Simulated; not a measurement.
Crystal: FeSi2 (Linzhiite).

```
Fe Si
1.0
     2.68400    0.00000    0.00000
     0.00000    2.68400    0.00000
     0.00000    0.00000    5.12800
Fe Si
1 2
Direct
  0.00000 0.00000 0.00000
  0.50000 0.50000 0.73000
  0.50000 0.50000 0.27000
```

Base run:

```yaml
Program: an electronic-structure code
Functional: PBE
Potentials_or_basis: built-in PAW
Cutoff: "420 eV (not typed: the program's choice for these potentials)"
k_mesh: 8 × 8 × 5
Occupations: fermi-dirac, width 0.05 eV
Spin: collinear spin, ferromagnetic start
Starting_moments: "[2.2, 0.0, 0.0] μB"
Fixed_moment: 2.2 μB
```

Its results: pressure 18.3 GPa; site moments Fe +1.81; Si +0.07 μB; largest force 1.152 eV/Å.

Question: After a change of settings the same cell gave: pressure 47.7 GPa; site moments Fe +2.97; Si +0.32 μB; largest force 3.075 eV/Å. Which change was it?
A. fixed moment from 2.2 μB to 6 μB; moments at the start from [2.2, 0.0, 0.0] to [6.0, 0.0, 0.0]
B. fixed moment from 2.2 μB to 0.8 μB; moments at the start from [2.2, 0.0, 0.0] to [0.8, 0.0, 0.0]
C. fixed moment from 2.2 μB to 4.5 μB; moments at the start from [2.2, 0.0, 0.0] to [4.5, 0.0, 0.0]
D. fixed moment from 2.2 μB to 3.8 μB; moments at the start from [2.2, 0.0, 0.0] to [3.8, 0.0, 0.0]

Answer: C.

Caveats: the total moment is fixed, so each spin has its own Fermi level; forces of over 1 eV/Å show positions far from the minimum, so gaps and moduli don't describe the material at rest; the thresholds are loose for stress; the pressure on the cell as given is tens of GPa (some runs).

Time and hardware: 7 timed runs behind this (PBE single point; inputs of 3 atoms) needed 1.9 to 3.2 s of wall time each (median 2.4 s), on 2 threads of Arm Neoverse V2. Launch command: `dft run input.yaml --threads 2 --pin off --max-ram 5632MiB --backend cpu --events-out ev --progress --plain --runs-dir out`. The hosts were shared with other jobs. The program was a development build.
